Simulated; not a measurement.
# MnAs (P6_3/mmc): notebook

One crystal, MnAs, is run at these levels: PBEsol+U; tasks: relaxation of cell and atoms.

Program: an electronic-structure code. These are calculated values, not measurements. Logs are shortened: lines on timing, memory, paths and dates and some standing lists are left out, and cuts for length are marked.

### Step 1. Starting point

Symmetry: P6_3/mmc, No. 194, hexagonal system. Conventional cell: a = 3.710 Å, b = 3.710 Å, c = 5.691 Å, α = 90.00°, β = 90.00°, γ = 120.00°. As (site symmetry -6m2) is surrounded by 6 Mn at 2.57 Å. Mn (site symmetry -3m) has 6 As at 2.57 Å and 2 Mn at 2.85 Å as nearest neighbours.

### Step 2. Relaxation of cell and atoms, PBEsol+U, collinear spin, ferromagnetic start

input.yaml

```yaml
crystal:
  lattice:
    - [3.71, 0.0, 0.0]
    - [-1.855, 3.212954248, 0.0]
    - [0.0, 0.0, 5.691]
  atoms:
    - { symbol: As, position: [0.6666666667, 0.3333333333, 0.75] }
    - { symbol: As, position: [0.3333333333, 0.6666666667, 0.25] }
    - { symbol: Mn, position: [0.0, 0.0, 0.5], spin: 4.0 }
    - { symbol: Mn, position: [0.0, 0.0, 0.0], spin: 4.0 }
hamiltonian:
  xc: pbesol
  pseudopotentials: { kind: paw }
  hubbard: { sites: [{ species: Mn, l: d, u_eff: 6.0 }] }
magnetization:
  spin_polarized: true
kpoints:
  mp_grid: { grid: [8, 8, 5] }
scf:
  occupations: { method: fermi_dirac, width: 0.05 }
output:
  forces: true
  stress: true
  eigenvalues: true
  write_density: true
  write_potential: true
  elf: true
  volumetric_format: npy
relax:
  f_tol: 0.01
  max_steps: 40
  cell: { stress_tol: 0.05 }
```

Potentials or basis: built-in PAW.

Launch:

```sh
> dft run input.yaml --threads 2 --pin off --max-ram 5632MiB --backend cpu --events-out ev --progress --plain --runs-dir out
```

The program printed:

```text
Warning: RAYON_NUM_THREADS=2 ignored (pool sized by the plan → 2); use --threads N
As: projections on atomic orbitals take those of the free atom [Ar] 3d10 4s2 4p3, of charge +0.00 (hamiltonian.pseudopotentials.projection_atoms); the dataset's partial waves leave at most 1.7e-6 of an orbital's norm unspanned inside its sphere
Mn: projections on atomic orbitals take those of the free atom [Ne] 3s2 3p6 3d5 4s2, of charge +0.00 (hamiltonian.pseudopotentials.projection_atoms); the dataset's partial waves leave at most 9.0e-7 of an orbital's norm unspanned inside its sphere
Engine: dft, aarch64-unknown-linux-gnu
Pseudopotentials: kind: paw
Pseudopotential: As, paw, valence charge 15, recommended cutoff 420 eV (normal), As.paw
Pseudopotential: Mn, paw, valence charge 15, recommended cutoff 420 eV (normal), Mn.paw
Functional definition: PBEsol
  exchange = pbesol_x
  correlation = pbesol_c
Crystal: 4 atoms, lattice volume = 67.837 Å³
Basis set: ecut = 420 eV, 1339 PW (Γ), exchange–correlation on 50×50×80 points (8 copies of the dense FFT grid, shifted against one another)
Bands: 41, of which v1, the nominal top of the filled ones, is band 30 counted from 1 (29 counted from 0)
Symmetry: 24 space group operations
Space group: P63/mmc (ITA 194), of the structure as read, at distance tolerance 4.1e-5 Å
Magnetic group: BNS 194.263 (UNI 1493), of the structure as read, at distance tolerance 4.1e-5 Å
k-points: 30 of 320
Non-local potential: As, projectors of the file, l = 0: 2, l = 1: 2, l = 2: 3, l = 3: 1
Non-local potential: Mn, projectors of the file, l = 0: 3, l = 1: 2, l = 2: 3, l = 3: 1
PAW form: soft (Blöchl's): semilocal exchange-correlation on the pseudo side does not see the compensation charge
PAW frozen core: As, regenerated for the run's functional, and the local potential with it (the file was generated under x = pbe(κ = 0.804, μ = 0.2195149727645171), c = pbe(β = 0.06672455060314922))
PAW frozen core: Mn, regenerated for the run's functional, and the local potential with it (the file was generated under x = pbe(κ = 0.804, μ = 0.2195149727645171), c = pbe(β = 0.06672455060314922))
PAW one-centre angular grid: As, 590 points (default); XC on 64 Gauss nodes
PAW one-centre angular grid: Mn, 590 points (default); XC on 64 Gauss nodes
Initial density: superposition of atomic densities (chi_scale 0.1, normalization cell)
Starting moments: Σ|m| = 8 μB on 2 of 4 sites
Initial wavefunctions: pseudopotential atomic-orbital guess
Functional: x = pbesol(κ = 0.804, μ = 0.12345679012345678), c = pbesol(β = 0.046)
iter 1 solved again at ethr=5.36e-4 eV; its pass at ethr=3.10e-3 eV (dr2=3.21e-1 eV) is discarded
SCF iter   1: F=—  HF=-17358.731720 eV  |F-HF|=—  |Δ(HF+E_count)|=         —  Δρ=4.13e-2 (↑3.78e-2 ↓4.13e-2)  dr2=3.23e-1  dr2_m=8.92e-1  M=8.097 μB ∫|m|=9.270 μB  β_m=1.00  ethr=5.36e-4  ⟨swp⟩=1.3  Hψ=11270  notcnv=0
preconditioner: auto → Kerker (q_TF=auto, 2.673 Å⁻¹)  [metal: Δε(μ)=0.024 eV  Ē_g=10.102 eV  σ=0.050 eV  W_gap=0.12  n_scr=22 (ndim 8)  ℏωp=22.1 eV  f_vac=0.000  D(μ)=1.46/eV (n_scr^D=8)]
spin=Collinear: Kerker preconditioning applied to the charge; magnetization (m = ρ↑ − ρ↓) channel mixes plain (no charge-response kernel on spin).
SCF iter   2: F=—  HF=-17358.990016 eV  |F-HF|=—  |Δ(HF+E_count)|=   2.58e-1  Δρ=1.12e-2 (↑8.92e-3 ↓1.12e-2)  dr2=2.15e-1  dr2_m=7.44e-3  M=8.058 μB ∫|m|=9.495 μB  β_m=1.00  ethr=5.36e-4  ⟨swp⟩=2.0  Hψ=3553  notcnv=0
SCF iter   3: F=—  HF=-17359.113652 eV  |F-HF|=—  |Δ(HF+E_count)|=   1.24e-1  Δρ=1.80e-3 (↑1.80e-3 ↓1.44e-3)  dr2=7.87e-3  dr2_m=2.79e-4  M=8.058 μB ∫|m|=9.540 μB  β_m=1.00  ethr=3.58e-4  ⟨swp⟩=2.5  Hψ=4021  notcnv=0  defer=36
SCF iter   4: F=—  HF=-17359.206651 eV  |F-HF|=—  |Δ(HF+E_count)|=   9.30e-2  Δρ=1.99e-3 (↑1.99e-3 ↓1.19e-3)  dr2=8.43e-3  dr2_m=3.07e-4  M=8.059 μB ∫|m|=9.553 μB  β_m=1.00  ethr=1.31e-5  ⟨swp⟩=2.8  Hψ=4341  notcnv=0  defer=36
SCF iter   5: F=—  HF=-17359.254708 eV  |F-HF|=—  |Δ(HF+E_count)|=   4.81e-2  Δρ=1.17e-3 (↑7.51e-4 ↓1.17e-3)  dr2=2.26e-3  dr2_m=7.16e-5  M=8.059 μB ∫|m|=9.569 μB  β_m=1.00  ethr=1.31e-5  ⟨swp⟩=2.0  Hψ=4485  notcnv=0  defer=36
SCF iter   6: F=—  HF=-17359.277766 eV  |F-HF|=—  |Δ(HF+E_count)|=   2.31e-2  Δρ=6.26e-4 (↑4.02e-4 ↓6.26e-4)  dr2=3.27e-4  dr2_m=2.26e-5  M=8.060 μB ∫|m|=9.573 μB  β_m=0.30  ethr=3.77e-6  ⟨swp⟩=2.0  Hψ=4339  notcnv=0  defer=36
Mixer restart at iter 6: flushing history
spin-set hold released at iteration 6 (site moments contracting): the magnetisation degrees of freedom join the quasi-Newton model from the next iteration; the mixer history was flushed
SCF iter   7: F=—  HF=-17359.291063 eV  |F-HF|=—  |Δ(HF+E_count)|=   1.33e-2  Δρ=5.21e-4 (↑3.06e-4 ↓5.21e-4)  dr2=1.18e-4  dr2_m=4.38e-5  M=8.060 μB ∫|m|=9.574 μB  β_m=0.65  ethr=5.45e-7  ⟨swp⟩=2.0  Hψ=4316  notcnv=0  defer=36
SCF iter   8: F=—  HF=-17359.305474 eV  |F-HF|=—  |Δ(HF+E_count)|=   1.44e-2  Δρ=2.39e-4 (↑8.75e-5 ↓2.39e-4)  dr2=3.42e-5  dr2_m=6.12e-6  M=8.061 μB ∫|m|=9.576 μB  β_m=0.60  ethr=1.96e-7  ⟨swp⟩=2.0  Hψ=4712  notcnv=0  defer=36
SCF iter   9: F=—  HF=-17359.305437 eV  |F-HF|=—  |Δ(HF+E_count)|=   3.72e-5  Δρ=1.29e-4 (↑1.02e-4 ↓1.29e-4)  dr2=2.62e-5  dr2_m=3.14e-6  M=8.061 μB ∫|m|=9.576 μB  β_m=0.80  ethr=5.70e-8  ⟨swp⟩=2.0  Hψ=4078  notcnv=0  defer=36
[... 171 lines left out ...]
SCF iter  13: F=—  HF=-17359.711224 eV  |F-HF|=—  |Δ(HF+E_count)|=   2.64e-8  Δρ=8.03e-6 (↑8.03e-6 ↓5.35e-6)  dr2=1.40e-7  dr2_m=2.93e-9  M=8.096 μB ∫|m|=10.132 μB  β_m=0.94  ethr=1.43e-9  ⟨swp⟩=2.1  Hψ=3262  notcnv=0  defer=44
SCF iter  14: F=-17359.711224 eV  HF=-17359.711224 eV  |F-HF|=3.81e-8  |Δ(HF+E_count)|=   5.20e-9  Δρ=3.96e-6 (↑3.96e-6 ↓2.47e-6)  dr2=3.03e-8  dr2_m=7.67e-10  M=8.096 μB ∫|m|=10.132 μB  ethr=1.67e-10  ⟨swp⟩=3.0  Hψ=5524  notcnv=0
SCF 1 converged in 14 iterations: F = -17359.711224 eV  dr2 = 3.03e-8
a single-point calculation of the run's input, under the relaxation's own `scf.mixing.negative_modes` where the relaxation goes by `scf.lower_state_search: light` itself or types `scf.max_iter`, was made at the relaxed geometry, from the atoms, in 14 SCF iterations in all. It converged +0.0 meV from the relaxation's final energy, with moments (-0.37, -0.37, 4.36, 4.36 Bohr magnetons, atom by atom), which does not count as lower, and the relaxation's result stands. No further magnetic order was relaxed to its end, and one can end lower (see `relax.adjacent_minimum`).
SCF converged after 5 iterations
Magnetization: 8.0956 μB (34.0478 up, 25.9522 down)
Absolute magnetization: 10.1234 μB (∫|ρ↑−ρ↓|, with the PAW one-centre terms)
Spin contamination: 1.0217 ħ² per cell (⟨S²⟩ above its minimum at these occupations)
Per-site moments (μB) at R_I (Å): [(-0.37190010536115653, 1.1121457113762223), (-0.37190010536115736, 1.112145711376222), (4.360549842955668, 1.112145711376222), (4.360549842955665, 1.112145711376222)]
Free energy (F): -17359.711224 eV
Harris-Foulkes:  -17359.711224 eV  (|F-HF|=2.55e-11)
Internal energy: -17359.701836 eV  (E = F + TS)
E sigma→0 (E₀):  -17359.706530 eV
Entropy (-TS):   -0.009388 eV (-2.347 meV/atom)
Fermi energy:    11.021641 eV
--- Per-component energies (eV) ---
  E_band       = -1076.065897
  E_kinetic    = 800.645574
  E_local      = -7652.295092  (includes V_loc(G=0)·N_el)
  E_nonlocal   = -832.868891
  E_hartree    = 3611.108489
  E_xc         = -377.314707
  E_vxc        = -440.874065  (∫ρ·V_xc dr)
  E_hubbard    = 2.426806  (on-site DFT+U / exact-exchange correction)
  E_vhub       = -26.859997  (the Hubbard potential's part of the band-sum identity)
  E_paw        = -6136.177224  (= ΣΔE_a)
  E_vpaw       = -146.030654  (= ΣTr[D̂ρ^β])
  E_aug_tail   = -0.000001  (compensation charges beyond the density's cutoff)
  E_ewald      = -6777.498949
  E_core_change = 2.272158  (= ΣΔE_core)
  E_smearing   = -0.009388  (= −TS)
  E_closure    = -0.000000  (closes the sum)
  Σ components = -17359.711224   (vs F -17359.711224, Δ=0.00e0)
--- Forces (eV/Å), atoms counted from 1 ---
  atom   1  As     0.00000000    -0.00000000    -0.00000000
  atom   2  As    -0.00000000     0.00000000     0.00000000
  atom   3  Mn    -0.00000000     0.00000000     0.00000000
  atom   4  Mn     0.00000000     0.00000000     0.00000000
  max |Σ_I F_I| component: 3.37e-29 eV/Å
--- Stress (GPa, compression-positive) ---
        0.015965      -0.000000      -0.000000
       -0.000000       0.015965       0.000000
       -0.000000       0.000000       0.004289
  P = ⅓ Tr σ = 0.0121 GPa (0.121 kbar)
--- Band table (eV; the first three rows and the last of 60) ---
  k-point 0 ↑: bands = ["-71.0988", "-71.0959", "-39.9715", "-39.9526", "-39.9526", "-39.9487", "-39.9487", "-39.9274", "-24.0470", "-24.0470", "-24.0433", "-24.0433", "-24.0412", "-24.0412", "-24.0401", "-24.0401", "-24.0380", "-24.0369", "-1.1654", "0.8489", "3.7671", "3.9272", "4.1121", "4.1121", "4.3407", "4.3407", "4.5320", "4.5320", "5.0445", "5.0445", "7.0480", "11.6458", "11.6458", "12.2552", "12.7744", "12.7744", "14.2091", "14.3534", "17.3472", "17.3472", "19.6589"]
  k-point 1 ↑: bands = ["-71.0984", "-71.0960", "-39.9675", "-39.9523", "-39.9523", "-39.9491", "-39.9491", "-39.9318", "-24.0467", "-24.0467", "-24.0436", "-24.0436", "-24.0411", "-24.0411", "-24.0402", "-24.0402", "-24.0379", "-24.0370", "-1.0343", "0.5379", "3.8447", "4.0762", "4.1668", "4.1668", "4.3814", "4.3814", "4.5008", "4.5008", "4.9535", "4.9535", "7.2906", "11.1656", "11.7892", "11.7892", "12.7037", "12.7037", "14.5765", "15.0390", "17.3265", "17.3265", "18.7599"]
  k-point 2 ↑: bands = ["-71.0974", "-71.0964", "-39.9568", "-39.9513", "-39.9513", "-39.9501", "-39.9501", "-39.9431", "-24.0457", "-24.0457", "-24.0446", "-24.0446", "-24.0408", "-24.0408", "-24.0405", "-24.0405", "-24.0377", "-24.0373", "-0.6552", "-0.0823", "4.0294", "4.1695", "4.2932", "4.2932", "4.4156", "4.4156", "4.5145", "4.5145", "4.7365", "4.7365", "8.1375", "9.5347", "12.1306", "12.1306", "12.4810", "12.4810", "15.1305", "15.5691", "17.4199", "17.4199", "17.8691"]
  k-point 29 ↓: bands = ["-66.3707", "-66.3695", "-35.3144", "-35.3039", "-35.3028", "-35.3022", "-35.3011", "-35.2979", "-24.1106", "-24.1100", "-24.1099", "-24.1093", "-24.1033", "-24.1031", "-24.1023", "-24.1022", "-24.1017", "-24.1016", "0.6574", "0.7229", "6.3941", "6.7254", "7.3719", "7.7594", "9.6555", "9.8039", "13.7139", "13.7983", "14.1401", "14.2051", "14.4929", "14.5448", "14.9516", "14.9887", "15.5612", "15.6265", "16.4496", "16.8659", "17.1833", "18.4826", "19.4859"]
--- Relaxed structure (5 steps of the walk, 5 accepted, 2 SCFs on fresh bases) ---
  F+E_penalty+E_count = -17359.71122373 eV   max|allowed force component| = 4.626e-18 eV/Å   (the final SCF, on the basis selected at the relaxed cell)
  cell:  # Å, volume = 78.3353 Å³
    - [3.8543003471723654, 3.649926724462672e-36, 1.868762482924888e-33]
    - [-1.9271501735861827, 3.3379220144664496, 6.4686242797507124e-18]
    - [2.7770295316893335e-33, 1.1457661060298616e-17, 6.088857329677042]
  atoms:
    - { symbol: As, position: [0.6666666666666666, 0.33333333333333326, 0.7499999999999999] }
    - { symbol: As, position: [0.33333333333333326, 0.6666666666666666, 0.24999999999999994] }
    - { symbol: Mn, position: [-1.925929944387236e-34, 1.925929944387236e-34, 0.4999999999999999] }
    - { symbol: Mn, position: [-4.0569213406057643e-35, 2.2634594692932743e-35, 1.0608573160821063e-35] }
```

Wall time 54 s (2 threads of Arm Neoverse V2, shared host); peak memory 0.51 GiB.

What came out:

- Free energy: -17359.7112 eV
- Relaxed volume: 19.58 Å³/atom
- Relaxed cell: a = 3.854 Å, b = 3.854 Å, c = 6.089 Å, α = 90.00°, β = 90.00°, γ = 120.00°
- Space group after relaxing (to 0.05 Å): P6_3/mmc (No. 194)
- Energy gained by relaxing: 101.4 meV/atom
- Ionic steps: 8
- Pressure after relaxing: 0.0 GPa
- Band gap on the k mesh: none (metal or under the smearing width)
- Net moment: 8.10 μB per cell
- Absolute moment: 10.12 μB per cell
- Site moments: As -0.37; Mn +4.36 μB

Step by step:
| step | energy change (eV) | largest force (eV/Å) | volume (Å³) |
| --- | --- | --- | --- |
| 1 | 0.0000 | 0.0000 | 67.84 |
| 2 | -0.3844 | 0.0000 | 75.95 |
| 3 | -0.4008 | 0.0000 | 77.77 |
| 4 | -0.4015 | 0.0000 | 78.24 |
| 5 | -0.4057 | 0.0000 | 78.24 |
| 6 | -0.4058 | 0.0000 | 78.34 |
| 7 | -0.4058 | 0.0000 | 78.34 |
| 8 | -0.4058 | 0.0000 | 78.34 |

Final structure:
```xyz
4
Lattice="3.8543 0.0000 0.0000 -1.9272 3.3379 0.0000 0.0000 0.0000 6.0889" Properties=species:S:1:pos:R:3 pbc="T T T"
As    1.9272    1.1126    4.5666
As    0.0000    2.2253    1.5222
Mn    0.0000    0.0000    3.0444
Mn    0.0000    0.0000    0.0000
```

Eigenvalues of the final occupation matrices:
```tsv
site	spin	trace	eigenvalues
site 1	1	4.92	0.97 0.97 0.99 1.00 1.00
site 1	2	0.37	0.02 0.02 0.04 0.14 0.14
site 2	1	4.92	0.97 0.97 0.99 1.00 1.00
site 2	2	0.37	0.02 0.02 0.04 0.14 0.14
```

Caveat: the magnetic or orbital state may not be the lowest; the volume moved by over 15 %; the plane-wave basis is chosen anew once the cell has moved, so the energies of steps on either side of that aren't comparable; only a ferromagnetic start was run, and an antiferromagnetic order may lie lower in energy; the PAW data sets come from PBE, with cores solved anew for the run's functional, which leaves a small shift of forces and pressure; the U is typed as a test and isn't derived for this compound.

### Step 3. Relaxation of cell and atoms, PBEsol+U, collinear spin, ferromagnetic start

Edit input.yaml of step 2 so:

```diff
@@ -13,3 +13,3 @@
   pseudopotentials: { kind: paw }
-  hubbard: { sites: [{ species: Mn, l: d, u_eff: 6.0 }] }
+  hubbard: { sites: [{ species: Mn, l: d, u_eff: 8.0 }] }
 magnetization:
@@ -24,6 +24,2 @@
   eigenvalues: true
-  write_density: true
-  write_potential: true
-  elf: true
-  volumetric_format: npy
 relax:
```

Potentials or basis: built-in PAW.

Launch:

```sh
> dft run input.yaml --threads 2 --pin off --max-ram 5632MiB --backend cpu --events-out ev --progress --plain --runs-dir out
```

Wall time 59 s (2 threads of Arm Neoverse V2, shared host); peak memory 0.52 GiB.

The run converged. Its results:

```yaml
Free_energy: -17359.0171 eV
Relaxed_volume: 20.40 Å³/atom
Relaxed_cell: a = 3.898 Å, b = 3.898 Å, c = 6.200 Å, α = 90.00°, β = 90.00°, γ = 120.00°
Space_group_after_relaxing_to_0.05_Å: P6_3/mmc (No. 194)
Energy_gained_by_relaxing: 164.6 meV/atom
Ionic_steps: 9
Pressure_after_relaxing: 0.0 GPa
Band_gap_on_the_k_mesh: none (metal or under the smearing width)
Net_moment: 8.18 μB per cell
Absolute_moment: 10.55 μB per cell
Site_moments: As -0.43; Mn +4.50 μB
```

Step by step:
```
step  energy change (eV)  largest force (eV/Å)  volume (Å³)
   1              0.0000                0.0000        67.84
   2             -0.5807                0.0000        76.58
   3             -0.6464                0.0000        80.22
   4             -0.6506                0.0000        81.46
   5             -0.6506                0.0000        81.42
   6             -0.6582                0.0000        81.42
   7             -0.6584                0.0000        81.59
   8             -0.6584                0.0000        81.59
   9             -0.6584                0.0000        81.59
```

Final structure:
```
CELL_PARAMETERS angstrom
3.89832 0.00000 0.00000
-1.94916 3.37604 0.00000
0.00000 0.00000 6.19979
ATOMIC_POSITIONS crystal
As 0.66667 0.33333 0.75000
As 0.33333 0.66667 0.25000
Mn 0.00000 0.00000 0.50000
Mn 0.00000 0.00000 0.00000
```

Levels at points of the mesh, in eV from the Fermi level:
Spin up:
```tsv
k point	band 30	band 31	band 32	band 33	band 34	band 35	band 36	band 37	band 38	band 39
(0.00, 0.00, 0.00)	-7.20	-4.33	0.70	0.70	1.22	1.64	1.64	2.82	3.29	6.29
(0.00, -0.50, 0.00)	-6.08	-3.80	-3.52	-2.73	-1.51	-0.66	1.77	3.84	3.94	4.21
```
Spin down:
| k point | band 24 | band 25 | band 26 | band 27 | band 28 | band 29 |
| --- | --- | --- | --- | --- | --- | --- |
| (0.00, 0.00, 0.00) | 0.37 | 0.37 | 0.76 | 2.64 | 3.43 | 3.43 |
| (0.00, -0.50, 0.00) | -1.88 | -1.67 | -0.96 | 2.02 | 3.12 | 3.86 |

Eigenvalues of the final occupation matrices:
| site | spin | trace | eigenvalues |
| --- | --- | --- | --- |
| site 1 | 1 | 4.95 | 0.98 0.98 1.00 1.00 1.00 |
| site 1 | 2 | 0.26 | 0.02 0.02 0.03 0.10 0.10 |
| site 2 | 1 | 4.95 | 0.98 0.98 1.00 1.00 1.00 |
| site 2 | 2 | 0.26 | 0.02 0.02 0.03 0.10 0.10 |

Caveat: the magnetic or orbital state may not be the lowest; the volume moved by over 15 %; the plane-wave basis is chosen anew once the cell has moved, so the energies of steps on either side of that aren't comparable; only a ferromagnetic start was run, and an antiferromagnetic order may lie lower in energy; the PAW data sets come from PBE, with cores solved anew for the run's functional, which leaves a small shift of forces and pressure; the U is typed as a test and isn't derived for this compound.
